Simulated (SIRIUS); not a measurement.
# PtS (P4_2/mmc) in SIRIUS: reference runs, part 2 of 4

SIRIUS 7.12.0.

## (3) Equation of state, PBEsol, 17.55 Å³/atom (volume scaled by 0.94)

sirius.json

```json
{
  "control": {
    "processing_unit": "cpu",
    "std_evp_solver_name": "lapack",
    "gen_evp_solver_name": "lapack",
    "verbosity": 2,
    "print_forces": false,
    "ortho_rf": true,
    "use_second_variation": true,
    "rmt_max": 3.0,
    "num_bands_to_print": 24,
    "save_wf": true
  },
  "parameters": {
    "electronic_structure_method": "full_potential_lapwlo",
    "xc_functionals": ["XC_GGA_X_PBE_SOL", "XC_GGA_C_PBE_SOL"],
    "core_relativity": "dirac",
    "valence_relativity": "iora",
    "num_fv_states": 59,
    "smearing": "fermi_dirac",
    "smearing_width": 0.0018374661,
    "pw_cutoff": 21,
    "gk_cutoff": 4.07,
    "lmax_apw": 11,
    "lmax_rho": 8,
    "lmax_pot": 8,
    "num_mag_dims": 0,
    "auto_rmt": 0,
    "ngridk": [8, 8, 5],
    "shiftk": [0, 0, 0],
    "num_dft_iter": 80,
    "energy_tol": 1e-07,
    "density_tol": 1e-05,
    "use_symmetry": true
  },
  "settings": {"tol_ne": 1e-10},
  "iterative_solver": {"type": "exact"},
  "mixer": {"type": "anderson", "beta": 0.5, "max_history": 8},
  "unit_cell": {
    "lattice_vectors": [[6.4687709477, 0.0, 0.0], [0.0, 6.4687709477, 0.0], [0.0, 0.0, 11.3221741376]],
    "atom_types": ["Pt", "S"],
    "atom_files": {"Pt": "Pt.json", "S": "S.json"},
    "atoms": {"Pt": [[0.0, 0.5, 0.0], [0.5, 0.0, 0.5]], "S": [[0.0, 0.0, 0.25], [0.0, 0.0, 0.75]]}
  }
}
```

Pt.json

```json
{
  "name": "platinum",
  "symbol": "Pt",
  "number": 78,
  "mass": 195.084,
  "rmin": 1e-06,
  "rmt": 2.26,
  "nrmt": 800,
  "rinf": 13.69,
  "core": "1s2s2p3s3p3d4s4p4d",
  "valence": [
    {"basis": [{"enu": 0.09, "dme": 0, "n": 0, "auto": 0}, {"enu": 0.09, "dme": 1, "n": 0, "auto": 0}]},
    {"l": 0, "n": 1, "basis": [{"enu": 0.19, "dme": 0, "n": 0, "auto": 0}]},
    {"l": 1, "n": 2, "basis": [{"enu": 0.19, "dme": 0, "n": 0, "auto": 0}]},
    {"l": 2, "n": 3, "basis": [{"enu": 0.19, "dme": 0, "n": 0, "auto": 0}]},
    {"l": 3, "n": 4, "basis": [{"enu": 0.19, "dme": 0, "n": 0, "auto": 0}]},
    {"l": 4, "n": 5, "basis": [{"enu": 0.19, "dme": 0, "n": 0, "auto": 0}]}
  ],
  "lo": [
    {"l": 0, "basis": [{"enu": 0.19, "dme": 0, "n": 0, "auto": 0}, {"enu": 0.19, "dme": 1, "n": 0, "auto": 0}]},
    {
      "l": 0,
      "basis": [{"enu": -3.3287, "dme": 0, "n": 5, "auto": 1}, {"enu": -3.3287, "dme": 1, "n": 5, "auto": 1}]
    },
    {
      "l": 0,
      "basis": [{"enu": -3.3287, "dme": 1, "n": 5, "auto": 1}, {"enu": 0.19, "dme": 0, "n": 0, "auto": 0}]
    },
    {"l": 0, "basis": [{"enu": 0.19, "dme": 0, "n": 0, "auto": 0}, {"enu": 3.3226, "dme": 0, "n": 0, "auto": 0}]},
    {"l": 1, "basis": [{"enu": 0.19, "dme": 0, "n": 0, "auto": 0}, {"enu": 0.19, "dme": 1, "n": 0, "auto": 0}]},
    {
      "l": 1,
      "basis": [{"enu": -1.6542, "dme": 0, "n": 5, "auto": 1}, {"enu": -1.6542, "dme": 1, "n": 5, "auto": 1}]
    },
    {
      "l": 1,
      "basis": [{"enu": -1.6542, "dme": 1, "n": 5, "auto": 1}, {"enu": 0.19, "dme": 0, "n": 0, "auto": 0}]
    },
    {"l": 1, "basis": [{"enu": 0.19, "dme": 0, "n": 0, "auto": 0}, {"enu": 3.7925, "dme": 0, "n": 0, "auto": 0}]},
    {"l": 2, "basis": [{"enu": 0.19, "dme": 0, "n": 0, "auto": 0}, {"enu": 0.19, "dme": 1, "n": 0, "auto": 0}]},
    {"l": 2, "basis": [{"enu": 0.19, "dme": 1, "n": 0, "auto": 0}, {"enu": 0.19, "dme": 2, "n": 0, "auto": 0}]},
    {"l": 2, "basis": [{"enu": 0.19, "dme": 0, "n": 0, "auto": 0}, {"enu": 3.2443, "dme": 0, "n": 0, "auto": 0}]},
    {"l": 3, "basis": [{"enu": 0.19, "dme": 0, "n": 0, "auto": 0}, {"enu": 0.19, "dme": 1, "n": 0, "auto": 0}]},
    {
      "l": 3,
      "basis": [{"enu": -2.1956, "dme": 0, "n": 4, "auto": 1}, {"enu": -2.1956, "dme": 1, "n": 4, "auto": 1}]
    },
    {
      "l": 3,
      "basis": [{"enu": -2.1956, "dme": 1, "n": 4, "auto": 1}, {"enu": 0.19, "dme": 0, "n": 0, "auto": 0}]
    },
    {"l": 3, "basis": [{"enu": 0.19, "dme": 0, "n": 0, "auto": 0}, {"enu": 4.7323, "dme": 0, "n": 0, "auto": 0}]},
    {"l": 4, "basis": [{"enu": 0.19, "dme": 0, "n": 0, "auto": 0}, {"enu": 0.19, "dme": 1, "n": 0, "auto": 0}]},
    {"l": 4, "basis": [{"enu": 0.19, "dme": 0, "n": 0, "auto": 0}, {"enu": 3.9491, "dme": 0, "n": 0, "auto": 0}]}
  ],
  "free_atom": [... radial grid and density of the free atom, the start of the SCF ...]
}
```

S.json

```json
{
  "name": "sulphur",
  "symbol": "S",
  "number": 16,
  "mass": 32.065,
  "rmin": 1e-06,
  "rmt": 1.96,
  "nrmt": 800,
  "rinf": 13.52,
  "core": "1s",
  "valence": [
    {"basis": [{"enu": 0.09, "dme": 0, "n": 0, "auto": 0}, {"enu": 0.09, "dme": 1, "n": 0, "auto": 0}]},
    {"l": 0, "n": 1, "basis": [{"enu": 0.0534, "dme": 0, "n": 0, "auto": 0}]},
    {"l": 1, "n": 2, "basis": [{"enu": 0.19, "dme": 0, "n": 0, "auto": 0}]},
    {"l": 2, "n": 3, "basis": [{"enu": 0.19, "dme": 0, "n": 0, "auto": 0}]},
    {"l": 3, "n": 4, "basis": [{"enu": 0.19, "dme": 0, "n": 0, "auto": 0}]}
  ],
  "lo": [
    {
      "l": 0,
      "basis": [{"enu": 0.0534, "dme": 0, "n": 0, "auto": 0}, {"enu": 0.0534, "dme": 1, "n": 0, "auto": 0}]
    },
    {
      "l": 0,
      "basis": [{"enu": 0.0534, "dme": 1, "n": 0, "auto": 0}, {"enu": 0.0534, "dme": 2, "n": 0, "auto": 0}]
    },
    {
      "l": 0,
      "basis": [{"enu": -7.2863, "dme": 0, "n": 2, "auto": 1}, {"enu": -7.2863, "dme": 1, "n": 2, "auto": 1}]
    },
    {
      "l": 0,
      "basis": [{"enu": 0.0534, "dme": 0, "n": 0, "auto": 0}, {"enu": 3.1771, "dme": 0, "n": 0, "auto": 0}]
    },
    {"l": 1, "basis": [{"enu": 0.19, "dme": 0, "n": 0, "auto": 0}, {"enu": 0.19, "dme": 1, "n": 0, "auto": 0}]},
    {
      "l": 1,
      "basis": [{"enu": -5.2982, "dme": 0, "n": 2, "auto": 1}, {"enu": -5.2982, "dme": 1, "n": 2, "auto": 1}]
    },
    {
      "l": 1,
      "basis": [{"enu": -5.2982, "dme": 1, "n": 2, "auto": 1}, {"enu": 0.19, "dme": 0, "n": 0, "auto": 0}]
    },
    {"l": 1, "basis": [{"enu": 0.19, "dme": 0, "n": 0, "auto": 0}, {"enu": 4.9797, "dme": 0, "n": 0, "auto": 0}]},
    {"l": 2, "basis": [{"enu": 0.19, "dme": 0, "n": 0, "auto": 0}, {"enu": 0.19, "dme": 1, "n": 0, "auto": 0}]},
    {"l": 2, "basis": [{"enu": 0.19, "dme": 1, "n": 0, "auto": 0}, {"enu": 0.19, "dme": 2, "n": 0, "auto": 0}]},
    {"l": 2, "basis": [{"enu": 0.19, "dme": 0, "n": 0, "auto": 0}, {"enu": 4.2508, "dme": 0, "n": 0, "auto": 0}]},
    {"l": 3, "basis": [{"enu": 0.19, "dme": 0, "n": 0, "auto": 0}, {"enu": 0.19, "dme": 1, "n": 0, "auto": 0}]}
  ],
  "free_atom": [... radial grid and density of the free atom, the start of the SCF ...]
}
```

sirius_start.json

```json
{
  "control": {
    "processing_unit": "cpu",
    "std_evp_solver_name": "lapack",
    "gen_evp_solver_name": "lapack",
    "verbosity": 1,
    "print_forces": false,
    "ortho_rf": true,
    "use_second_variation": true,
    "rmt_max": 3.0,
    "num_bands_to_print": 24,
    "save_wf": false
  },
  "parameters": {
    "electronic_structure_method": "full_potential_lapwlo",
    "xc_functionals": ["XC_LDA_X", "XC_LDA_C_PW"],
    "core_relativity": "dirac",
    "valence_relativity": "iora",
    "num_fv_states": 59,
    "smearing": "fermi_dirac",
    "smearing_width": 0.0055123983,
    "pw_cutoff": 21,
    "gk_cutoff": 3.26,
    "lmax_apw": 11,
    "lmax_rho": 8,
    "lmax_pot": 8,
    "num_mag_dims": 0,
    "auto_rmt": 0,
    "ngridk": [3, 3, 2],
    "shiftk": [0, 0, 0],
    "num_dft_iter": 30,
    "energy_tol": 0.01,
    "density_tol": 0.05,
    "use_symmetry": true
  },
  "settings": {"tol_ne": 1e-10},
  "iterative_solver": {"type": "exact"},
  "mixer": {"type": "anderson", "beta": 0.5, "max_history": 8},
  "unit_cell": {
    "lattice_vectors": [[6.4687709477, 0.0, 0.0], [0.0, 6.4687709477, 0.0], [0.0, 0.0, 11.3221741376]],
    "atom_types": ["Pt", "S"],
    "atom_files": {"Pt": "Pt.json", "S": "S.json"},
    "atoms": {"Pt": [[0.0, 0.5, 0.0], [0.5, 0.0, 0.5]], "S": [[0.0, 0.0, 0.25], [0.0, 0.0, 0.75]]}
  }
}
```

Potentials or basis: all-electron FP-LAPW, apw+lo standard.

The run is started by

```sh
$ OMP_NUM_THREADS=2 sirius.scf --input=sirius_start.json --output=start.json
$ OMP_NUM_THREADS=2 sirius.scf --input=sirius.json --output=output.json --task=1
```

It took 4.9 min on 2 threads of Arm Neoverse V2, shared host; peak memory 1 GiB.

Results (log left out):

- Free energy: -1025334.4625 eV
- Band gap on the k mesh: 0.74 eV, direct
- All electrons inside the program's atomic spheres: Pt 75.75; S 13.88 (radii Pt 2.26, S 1.96 bohr)

Caveat: spin-orbit coupling is left out, which moves the levels of the heavy elements; an odd mesh through Γ misses points on the zone boundary, where band edges often lie.

## (4) Equation of state, PBEsol, 17.93 Å³/atom (volume scaled by 0.96)

sirius.json: that of step 3 with these lines changed.

```diff
@@ -39,3 +39,3 @@
   "unit_cell": {
-    "lattice_vectors": [[6.4687709477, 0.0, 0.0], [0.0, 6.4687709477, 0.0], [0.0, 0.0, 11.3221741376]],
+    "lattice_vectors": [[6.5143271737, 0.0, 0.0], [0.0, 6.5143271737, 0.0], [0.0, 0.0, 11.4019103854]],
     "atom_types": ["Pt", "S"],
```

Pt.json

```json
{
  "name": "platinum",
  "symbol": "Pt",
  "number": 78,
  "mass": 195.084,
  "rmin": 1e-06,
  "rmt": 2.26,
  "nrmt": 800,
  "rinf": 13.69,
  "core": "1s2s2p3s3p3d4s4p4d",
  "valence": [
    {"basis": [{"enu": 0.08, "dme": 0, "n": 0, "auto": 0}, {"enu": 0.08, "dme": 1, "n": 0, "auto": 0}]},
    {"l": 0, "n": 1, "basis": [{"enu": 0.18, "dme": 0, "n": 0, "auto": 0}]},
    {"l": 1, "n": 2, "basis": [{"enu": 0.18, "dme": 0, "n": 0, "auto": 0}]},
    {"l": 2, "n": 3, "basis": [{"enu": 0.18, "dme": 0, "n": 0, "auto": 0}]},
    {"l": 3, "n": 4, "basis": [{"enu": 0.18, "dme": 0, "n": 0, "auto": 0}]},
    {"l": 4, "n": 5, "basis": [{"enu": 0.18, "dme": 0, "n": 0, "auto": 0}]}
  ],
  "lo": [
    {"l": 0, "basis": [{"enu": 0.18, "dme": 0, "n": 0, "auto": 0}, {"enu": 0.18, "dme": 1, "n": 0, "auto": 0}]},
    {
      "l": 0,
      "basis": [{"enu": -3.3387, "dme": 0, "n": 5, "auto": 1}, {"enu": -3.3387, "dme": 1, "n": 5, "auto": 1}]
    },
    {
      "l": 0,
      "basis": [{"enu": -3.3387, "dme": 1, "n": 5, "auto": 1}, {"enu": 0.18, "dme": 0, "n": 0, "auto": 0}]
    },
    {"l": 0, "basis": [{"enu": 0.18, "dme": 0, "n": 0, "auto": 0}, {"enu": 3.3126, "dme": 0, "n": 0, "auto": 0}]},
    {"l": 1, "basis": [{"enu": 0.18, "dme": 0, "n": 0, "auto": 0}, {"enu": 0.18, "dme": 1, "n": 0, "auto": 0}]},
    {
      "l": 1,
      "basis": [{"enu": -1.6642, "dme": 0, "n": 5, "auto": 1}, {"enu": -1.6642, "dme": 1, "n": 5, "auto": 1}]
    },
    {
      "l": 1,
      "basis": [{"enu": -1.6642, "dme": 1, "n": 5, "auto": 1}, {"enu": 0.18, "dme": 0, "n": 0, "auto": 0}]
    },
    {"l": 1, "basis": [{"enu": 0.18, "dme": 0, "n": 0, "auto": 0}, {"enu": 3.7825, "dme": 0, "n": 0, "auto": 0}]},
    {"l": 2, "basis": [{"enu": 0.18, "dme": 0, "n": 0, "auto": 0}, {"enu": 0.18, "dme": 1, "n": 0, "auto": 0}]},
    {"l": 2, "basis": [{"enu": 0.18, "dme": 1, "n": 0, "auto": 0}, {"enu": 0.18, "dme": 2, "n": 0, "auto": 0}]},
    {"l": 2, "basis": [{"enu": 0.18, "dme": 0, "n": 0, "auto": 0}, {"enu": 3.2343, "dme": 0, "n": 0, "auto": 0}]},
    {"l": 3, "basis": [{"enu": 0.18, "dme": 0, "n": 0, "auto": 0}, {"enu": 0.18, "dme": 1, "n": 0, "auto": 0}]},
    {
      "l": 3,
      "basis": [{"enu": -2.2056, "dme": 0, "n": 4, "auto": 1}, {"enu": -2.2056, "dme": 1, "n": 4, "auto": 1}]
    },
    {
      "l": 3,
      "basis": [{"enu": -2.2056, "dme": 1, "n": 4, "auto": 1}, {"enu": 0.18, "dme": 0, "n": 0, "auto": 0}]
    },
    {"l": 3, "basis": [{"enu": 0.18, "dme": 0, "n": 0, "auto": 0}, {"enu": 4.7223, "dme": 0, "n": 0, "auto": 0}]},
    {"l": 4, "basis": [{"enu": 0.18, "dme": 0, "n": 0, "auto": 0}, {"enu": 0.18, "dme": 1, "n": 0, "auto": 0}]},
    {"l": 4, "basis": [{"enu": 0.18, "dme": 0, "n": 0, "auto": 0}, {"enu": 3.9391, "dme": 0, "n": 0, "auto": 0}]}
  ],
  "free_atom": [... radial grid and density of the free atom, the start of the SCF ...]
}
```

S.json

```json
{
  "name": "sulphur",
  "symbol": "S",
  "number": 16,
  "mass": 32.065,
  "rmin": 1e-06,
  "rmt": 1.96,
  "nrmt": 800,
  "rinf": 13.52,
  "core": "1s",
  "valence": [
    {"basis": [{"enu": 0.08, "dme": 0, "n": 0, "auto": 0}, {"enu": 0.08, "dme": 1, "n": 0, "auto": 0}]},
    {"l": 0, "n": 1, "basis": [{"enu": 0.0434, "dme": 0, "n": 0, "auto": 0}]},
    {"l": 1, "n": 2, "basis": [{"enu": 0.18, "dme": 0, "n": 0, "auto": 0}]},
    {"l": 2, "n": 3, "basis": [{"enu": 0.18, "dme": 0, "n": 0, "auto": 0}]},
    {"l": 3, "n": 4, "basis": [{"enu": 0.18, "dme": 0, "n": 0, "auto": 0}]}
  ],
  "lo": [
    {
      "l": 0,
      "basis": [{"enu": 0.0434, "dme": 0, "n": 0, "auto": 0}, {"enu": 0.0434, "dme": 1, "n": 0, "auto": 0}]
    },
    {
      "l": 0,
      "basis": [{"enu": 0.0434, "dme": 1, "n": 0, "auto": 0}, {"enu": 0.0434, "dme": 2, "n": 0, "auto": 0}]
    },
    {
      "l": 0,
      "basis": [{"enu": -7.2963, "dme": 0, "n": 2, "auto": 1}, {"enu": -7.2963, "dme": 1, "n": 2, "auto": 1}]
    },
    {
      "l": 0,
      "basis": [{"enu": 0.0434, "dme": 0, "n": 0, "auto": 0}, {"enu": 3.1671, "dme": 0, "n": 0, "auto": 0}]
    },
    {"l": 1, "basis": [{"enu": 0.18, "dme": 0, "n": 0, "auto": 0}, {"enu": 0.18, "dme": 1, "n": 0, "auto": 0}]},
    {
      "l": 1,
      "basis": [{"enu": -5.3082, "dme": 0, "n": 2, "auto": 1}, {"enu": -5.3082, "dme": 1, "n": 2, "auto": 1}]
    },
    {
      "l": 1,
      "basis": [{"enu": -5.3082, "dme": 1, "n": 2, "auto": 1}, {"enu": 0.18, "dme": 0, "n": 0, "auto": 0}]
    },
    {"l": 1, "basis": [{"enu": 0.18, "dme": 0, "n": 0, "auto": 0}, {"enu": 4.9697, "dme": 0, "n": 0, "auto": 0}]},
    {"l": 2, "basis": [{"enu": 0.18, "dme": 0, "n": 0, "auto": 0}, {"enu": 0.18, "dme": 1, "n": 0, "auto": 0}]},
    {"l": 2, "basis": [{"enu": 0.18, "dme": 1, "n": 0, "auto": 0}, {"enu": 0.18, "dme": 2, "n": 0, "auto": 0}]},
    {"l": 2, "basis": [{"enu": 0.18, "dme": 0, "n": 0, "auto": 0}, {"enu": 4.2408, "dme": 0, "n": 0, "auto": 0}]},
    {"l": 3, "basis": [{"enu": 0.18, "dme": 0, "n": 0, "auto": 0}, {"enu": 0.18, "dme": 1, "n": 0, "auto": 0}]}
  ],
  "free_atom": [... radial grid and density of the free atom, the start of the SCF ...]
}
```

sirius_start.json: that of step 3 with these lines changed.

```diff
@@ -39,3 +39,3 @@
   "unit_cell": {
-    "lattice_vectors": [[6.4687709477, 0.0, 0.0], [0.0, 6.4687709477, 0.0], [0.0, 0.0, 11.3221741376]],
+    "lattice_vectors": [[6.5143271737, 0.0, 0.0], [0.0, 6.5143271737, 0.0], [0.0, 0.0, 11.4019103854]],
     "atom_types": ["Pt", "S"],
```

The run is started by

```sh
$ OMP_NUM_THREADS=2 sirius.scf --input=sirius_start.json --output=start.json
$ OMP_NUM_THREADS=2 sirius.scf --input=sirius.json --output=output.json --task=1
```

Run time: 5.1 min. Hardware: 2 threads of Arm Neoverse V2, shared host; peak memory 1 GiB.

It converged, with:

| Property | Result |
| --- | --- |
| Free energy | -1025334.5133 eV |
| Band gap on the k mesh | 0.64 eV, direct |
| All electrons inside the program's atomic spheres | Pt 75.73; S 13.85 (radii Pt 2.26, S 1.96 bohr) |

Caveat: spin-orbit coupling is left out, which moves the levels of the heavy elements; an odd mesh through Γ misses points on the zone boundary, where band edges often lie.

[end of part 2 of 4]
